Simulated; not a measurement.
CuPt: the effect of functional

CuPt:

```
Pt Cu
1.0
     1.38022    0.79687    4.30031
    -1.38022    0.79687    4.30031
     0.00000   -1.59375    4.30031
Pt Cu
1 1
Direct
  0.50000 0.50000 0.50000
  0.00000 0.00000 0.00000
```

The cell comes from a database or a generator and needn't be the stable form of this composition.

The cell isn't the ideal one: volume scaled by 1.04.

Alike in all runs:

* Program: an electronic-structure code
* Task: single point
* Potentials or basis: built-in PAW
* k mesh: 11 × 11 × 11
* Occupations: fermi-dirac, width 0.05 eV
* Spin: no spin polarisation

```csv
functional,cutoff,pressure (GPa)
LDA,420 eV (not typed: the program's choice for these potentials),-16.5
PBEsol,420 eV (not typed: the program's choice for these potentials),-11.3
r2SCAN,500 eV (not typed: the program's choice for these potentials),?
```

**Question.** What does the run with functional r2SCAN give?

**Answer.** Pressure -8.0 GPa.

Caveats: the PAW data sets come from PBE, with cores solved anew for the run's functional, which leaves a small shift of forces and pressure.

Runs at the PBE level aren't shown here.

Wall-clock times with 2 atoms in the input: PBEsol single point, 5.9 s; LDA single point, 7.9 s; r2SCAN single point, 28 s. They ran on one thread of Intel Xeon at 2.3 GHz. The times give a sense of scale, and aren't a controlled comparison. The hosts were shared, so the times are rough. The program was a development build.
